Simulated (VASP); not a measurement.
LaAl3 under changes of volume

One of the cells (22.875 Å³/atom); the others are scaled copies at fixed shape and fractional positions:

```xyz
8
Lattice="6.7389 0.0000 0.0000 -3.3695 5.8361 0.0000 0.0000 0.0000 4.6531" Properties=species:S:1:pos:R:3 pbc="T T T"
La    3.3695    1.9454    3.4898
La    0.0000    3.8907    1.1633
Al    0.0000    1.5820    3.4898
Al    5.3689    0.7910    1.1633
Al    1.3701    0.7910    1.1633
Al    1.9994    5.0451    3.4898
Al   -1.9994    5.0451    3.4898
Al    3.3695    4.2541    1.1633
```

The cell comes from a database or a generator and needn't be the stable form of this composition.

| Property | Result |
| --- | --- |
| Program | VASP 6.6.1 |
| Functional | PBE |
| Potentials or basis | VASP PAW PBE potentials, release 64 (La, Al) |
| Cutoff | 520 eV |
| k mesh | 5 × 5 × 6 |
| Occupations | fermi-dirac, width 0.05 eV |
| Spin | no spin polarisation |

```tsv
volume (Å³/atom)	energy over the lowest point (meV/atom)	pressure (GPa)	largest force (eV/Å)
21.081	20.35	5.1	0.470
21.529	8.58	3.3	0.382
21.978	?	?	?
22.875	0.00	-1.0	0.156
23.324	4.64	-2.2	0.092
23.772	12.42	-3.3	0.033
```

**Question.** What does the run at 21.978 Å³/atom give?

**Answer.** Energy over the lowest point 1.57 meV/atom; pressure 1.7 GPa; largest force 0.301 eV/Å.

Worked out: A Birch-Murnaghan fit of order 3 (a polynomial in V^(-2/3)) to the other rows has its minimum at 22.51 Å³/atom with B0 = V·E''(V) = 68 GPa and B' = 4.2 at fixed shape and positions, which overstates the stiffness. It gives 1.56 meV/atom at 21.978 Å³/atom, against the run's 1.57, and -dE/dV = 1.7 GPa, against 1.7.

Energies are extrapolated to zero smearing.

Time and hardware: 6 timed runs behind this (PBE equation of state; inputs of 8 atoms) needed 2.4 to 3.4 min of wall time each (median 2.7 min), on one MPI rank of AMD EPYC 7R13 (Zen 3). Launch command: `mpirun -np 1 vasp_std > vasp.out`. The hosts were shared with other jobs, which can slow a run.
